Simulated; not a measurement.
**Li3ClO: the band gap up the ladder of functionals**

An exercise on one series of results from a longer session: the logs are not shown, and one member is left open.

Code: an electronic-structure code. PAW datasets, plane waves. Spin-unpolarised throughout; all numbers are computed.

**The system as given**

The cell was relaxed beforehand with r2SCAN.

It is cubic, Pm-3m (No. 221); a = 3.849 Å in the conventional setting, 11.40 Å³ an atom. Around Li lie 2 O at 1.92 Å and 4 Cl at 2.72 Å; around Cl lie 12 Li at 2.72 Å; around O lie 6 Li at 1.92 Å.

Coordinates:

```
CELL_PARAMETERS angstrom
3.84896 0.00000 0.00000
0.00000 3.84896 0.00000
0.00000 0.00000 3.84896
ATOMIC_POSITIONS crystal
Li 0.00000 0.50000 0.50000
Li 0.50000 0.00000 0.50000
Li 0.50000 0.50000 0.00000
Cl 0.00000 0.00000 0.00000
O 0.50000 0.50000 0.50000
```

The first run:

Contents of input.yaml:

```yaml
crystal:
  lattice:
    - [3.8489580334, 0.0, 0.0]
    - [0.0, 3.8489580334, 0.0]
    - [0.0, 0.0, 3.8489580334]
  atoms:
    - { symbol: Li, position: [0.0, 0.5, 0.5] }
    - { symbol: Li, position: [0.5, 0.0, 0.5] }
    - { symbol: Li, position: [0.5, 0.5, 0.0] }
    - { symbol: Cl, position: [0.0, 0.0, 0.0] }
    - { symbol: O, position: [0.5, 0.5, 0.5] }
kpoints:
  mp_grid: { grid: [6, 6, 6] }
  band_path:
    path:
      - [[0.0, 0.0, 0.0], [-6.130732179991e-51, 0.5, 7.824284639333e-70], [0.5, 0.5, -7.505654495325e-35], [0.0, 0.0, 0.0], [0.5, 0.5, 0.5], [-6.130732179991e-51, 0.5, 7.824284639333e-70]]
      - [[0.5, 0.5, 0.5], [0.5, 0.5, -7.505654495325e-35]]
    npoints: 10
hamiltonian:
  xc: pbe
scf:
  occupations: { method: fermi_dirac, width: 0.02 }
  n_extra_bands: 5
output:
  forces: true
  stress: true
  eigenvalues: true
```

Run with:

```bash
$ dft run input.yaml --threads 4 --pin off --max-ram 5529MiB --backend cpu --events-out ev --progress --plain --runs-dir out
```

Among the steps run: PBE band path; Single point with r2SCAN; HSE06; PBE0 at the same geometry; LDA at the same geometry; DDH-PBE0; r2SCAN0.

One of the session's tables, all rows but one given; the rest of the session is left out.

```
   level  gap (eV)
     PBE      4.89
  r2SCAN      5.61
   HSE06      6.43
    PBE0         ?
     LDA      4.64
DDH-PBE0      7.77
 r2SCAN0      7.62
```

Q: Estimate the row for PBE0 from the others.

As computed: gap (eV): 7.16. In the column «gap (eV)» it lies between HSE06 (6.43) and r2SCAN0 (7.62).

Meshes: PBE 6×6×6, r2SCAN 6×6×6, HSE06 4×4×4, PBE0 4×4×4, LDA 6×6×6, DDH-PBE0 4×4×4, r2SCAN0 4×4×4

Against HSE06, PBE is short by 1.54 eV, at 76 % of it, and r2SCAN 87 %. PBE0 lies 0.73 eV above HSE06, which differs from it by screening the long-range exchange.

Limits of these values: Warnings in the runs' records: stress exchange threshold loose, stress scf threshold loose.

Time and hardware: 7 timed runs behind this (inputs of 5 atoms) needed 0.69 to 22 s of wall time each (median 15 s), on 4 threads of Intel Xeon Platinum 8375C (Ice Lake). Among them: LDA single point, 0.69 s; PBE band structure, 1.1 s; r2SCAN single point, 1.5 s; PBE0 single point, 15 s; HSE06 single point, 15 s; r2SCAN0 single point, 22 s. The times give a sense of scale, and aren't a controlled comparison. The hosts were shared, and the program was a development build.
